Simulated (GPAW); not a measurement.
## TaRu in GPAW: the effect of strain hydrostatic

Crystal: TaRu.

```xyz
2
Lattice="3.0595 0.0000 0.0000 0.0000 3.0595 0.0000 0.0000 0.0000 3.0595" Properties=species:S:1:pos:R:3 pbc="T T T"
Ta    1.5298    1.5298    1.5298
Ru    0.0000    0.0000    0.0000
```

Alike in all runs:

- Program: GPAW 26.7.0
- Task: single point
- Functional: PBEsol
- Potentials or basis: PAW data sets generated in the run's folder for this functional
- Cutoff: 600 eV
- Basis: pw
- k mesh: 8 × 8 × 8
- Occupations: fermi-dirac, width 0.05 eV
- Spin: no spin polarisation
- Maxiter: 150

```tsv
strain hydrostatic	pressure (GPa)
-0.04	25.4
-0.02	5.0
-0.01	-3.3
0	-10.6
0.01	?
0.02	-22.2
0.04	-30.6
```

Q: What does the run with strain hydrostatic 0.01 give?

A: Pressure -16.8 GPa.

Worked out: A parabola through the other rows of the pressure, of slope -595 GPa per unit of strain hydrostatic there, gives -17.1 GPa, against the run's -16.8.

Caveats: the density grid can change from cell to cell, which puts small steps into energies and stress; the cell as given lies far from equilibrium (some runs).

Run times: 7 timed runs behind this (PBEsol single point; inputs of 2 atoms) took 20 to 22 s of wall time each (median 21 s), on one thread of Arm Neoverse V2. The hosts were shared with other jobs.
